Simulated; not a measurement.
## LaHg₂ in the AlB2-type structure

The computed numbers are results of PBEsol, scalar-relativistic (no spin polarisation) in a plane-wave PAW code at 420 eV, 8×8×8 k-mesh, Gaussian smearing of 0.05 eV; PAW files: the program's generated set soft_2.

```xyz
3
Lattice="5.0031 0.0000 0.0000 -2.5015 4.3328 0.0000 0.0000 0.0000 3.4752" Properties=species:S:1:pos:R:3 pbc="T T T"
La    0.0000    0.0000    0.0000
Hg    0.0000    2.8885    1.7376
Hg    2.5015    1.4443    1.7376
```

The start was a prototype's sites filled with these elements; the Crystallography Open Database holds the compound in this structure.

The cell is relaxed to zero pressure at this level.

| Property | Result |
| --- | --- |
| Space group | P6/mmm (No. 191) |
| Volume | 25.11 Å³/atom |
| Band gap | zero (metallic) |
| Density of states at the Fermi level | 0.71 states/(eV·atom) |
| f electrons (orthogonalised atomic orbitals) | La 0.24 |
| Formation energy from the elements (0 K, uncorrected) | -0.59 eV/atom |
| Bulk modulus (Birch–Murnaghan) | 59 GPa |

The calculation's cell holds 51 valence electrons, an odd number. Without magnetic order each band takes two, so one stays part-filled and the crystal must be a metal. (Only strong correlation, outside this picture, could make a Mott insulator of it.)

**What was measured.** A cell as deposited of hexagonal LaHg2 (space group P6/mmm), temperature not stated, from the Crystallography Open Database (1951), has a, c = 4.958, 3.640 Å and 25.83 Å³/atom.

**Against experiment.** PBEsol gives 5.003, 3.475 Å and 25.11 Å³/atom, −2.8 % in volume (−0.9 % in length) from the database's cell. The axes miss by +0.9 %, −4.5 %, so errors cancel in the volume. PBEsol was built to cure PBE's overestimate of volumes, and the static lattice lacks thermal expansion. Spin–orbit coupling, left out, also moves the volume of such heavy elements' compounds. The database's entry may also be off.

No spin–orbit coupling, a notable omission for heavy elements.

Wall time of the runs with 3 atoms in the input, where recorded: PBEsol fixed-volume relaxation (4 runs), 9.3 to 13 s each; PBEsol single point, 16 s. They ran on 4 threads of Arm Neoverse N1. Launch command: `dft run input.yaml --threads 4 --pin off --max-ram 4096MiB --backend cpu --events-out ev --progress --plain --runs-dir out`. The times give a sense of scale, and aren't a controlled comparison. The hosts were shared, and the program was a development build.
